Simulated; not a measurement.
**SrLi2SiO4: ⁸⁷Sr NMR of the central transition**

Cell: a Materials Project structure (computed, not necessarily an observed phase), atoms as given.

Space group P3_121 (No. 152); a = 5.0812, c = 12.5812 Å, γ = 120.00°.

```
site  Wyckoff  site symmetry       x       y       z
  Li       6c              1  0.6641  0.5920  0.7454
  Sr       3b            .2.  0.4193  0.0000  0.8333
  Si       3a            .2.  0.2773  0.0000  0.3333
 O13       6c              1  0.5506  0.5148  0.1064
 O19       6c              1  0.0666  0.7610  0.9960
```

One atom of each set is listed.

Method: Kohn–Sham DFT, PBEsol, plane waves and PAW, scalar-relativistic, 420 eV cutoff, Γ-centred 6×6×2 k-points, Fermi–Dirac smearing 0.02 eV.

⁸⁷Sr has I = 9/2 and Q = 305.0 mb (Pyykkö 2018); at 7.05 T its Larmor frequency is ν₀ = 13.1 MHz. Only the quadrupole interaction is simulated: positions count from each site's isotropic chemical shift, and shift anisotropy, dipolar and J coupling are left out.

Problem. Simulate the second-order pattern (static powder, Gaussian broadening 50 kHz) of site Sr (8 O at 2.59–2.70 Å).

Solution. The calculation gives C_Q = -39.2 MHz and η = 0.80, so ν_Q = 1.63 MHz and the centre of gravity lies at -15239 ppm (-199 kHz).

```
offset (kHz)  height
     -1074.8       0
     -1021.3       2
      -967.8      22
      -914.2      32
      -860.7      33
      -807.2      34
      -753.7      35
      -700.1      37
      -646.6      38
      -593.1      40
      -539.6      42
      -486.1      45
      -432.5      47
      -379.0      51
      -325.5      55
      -272.0      60
      -218.4      67
      -164.9      80
      -111.4     100
       -57.9      91
        -4.3      86
        49.2      94
       102.7      98
       156.2      65
       209.7      40
       263.3      35
       316.8      32
       370.3      30
       423.8      28
       477.4      20
       530.9       2
       584.4       0
```

Without spin–orbit coupling (the program notes it for Sr) the gradients can shift by some per cent, and by up to a factor of two, as the program warns.

The run took 55 s of wall time (55 s of CPU time) and 0.62 GiB at its peak, on 1 thread of Arm Neoverse V2 (aarch64; 8 cores open to the job, memory cap 2.5 GiB, no GPU), a shared host with a load of 0.6 a core.
